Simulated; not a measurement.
**An input for MnF2**

MnF2 is taken as an experimental structure (space group P4_2/mnm), 6 atoms in the cell. Source: COD entry 9009076, which need not be the ambient phase.

All numbers below come from DFT, PBE, PAW, plane waves, scalar-relativistic in a development build ahead of 0.2.0.

```yaml
crystal:
  lattice:
    - [4.8734, 0.0, 0.0]
    - [0.0, 4.8734, 0.0]
    - [0.0, 0.0, 3.3099]
  atoms:
    - { symbol: Mn, position: [0.0, 0.0, 0.0], spin: 4.5 }
    - { symbol: Mn, position: [0.5, 0.5, 0.5], spin: 4.5 }
    - { symbol: F, position: [0.305, 0.305, 0.0] }
    - { symbol: F, position: [0.195, 0.805, 0.5] }
    - { symbol: F, position: [0.695, 0.695, 0.0] }
    - { symbol: F, position: [0.805, 0.195, 0.5] }
magnetization:
  spin_polarized: true
hamiltonian:
  xc: pbe
  pseudopotentials: { kind: paw }
basis:
  ecutwfc: 420
kpoints:
  mp_grid: { grid: [4, 4, 6] }
scf:
  occupations: { method: fixed }
  lower_state_search: "off"
  max_iter: 80
output:
  forces: true
  stress: true
```

A semilocal functional without U tends to delocalise d and f electrons, and can give a metal where the real compound is an insulator. Gaps of semilocal functionals run low against measured ones. Only one magnetic start was run, with no search, so the state need not be the lowest.

Command:
```sh
dft run input.yaml --threads 2 --pin off --max-ram 5120MiB --backend cpu --events-out ev --progress --plain --runs-dir out
```

Machine: 2 threads of Arm Neoverse V2, with other jobs on the host.

**Question.** Does the program run this input?

**Answer.** No, it refuses it: inconsistent input (scf.occupations.method, magnetization): a σ = 0 step fill (method: fixed, or a smearing width below the step floor) with no hard lock on the total moment puts the same N_el/2 bands in each spin channel, which gives a total moment of zero, but the starting moments sum to +9.0000 μB; make the starting moments (crystal.atoms[].spin / magnetization.per_species / magnetization.initial_magnetization) sum to zero, or set magnetization.spin_locking.lock_magnetization: hard with an even integer magnetization.initial_magnetization, or use a smearing method with a finite width, such as fermi_dirac

**Question.** What has to change?

**Answer.** The setting at fault is “fixed occupations”: with Fermi–Dirac smearing of 0.03 eV and the automatic number of bands the same cell converges in 12 iterations, ferromagnetic, site moments Mn1 4.18, Mn2 4.18 μB, total 10.00 μB per cell, a gap of 1.10 eV on the k-mesh. Changes that cure it: Fermi–Dirac smearing of 0.1 eV (11 iterations, free energy unchanged, zero-width estimate unchanged).
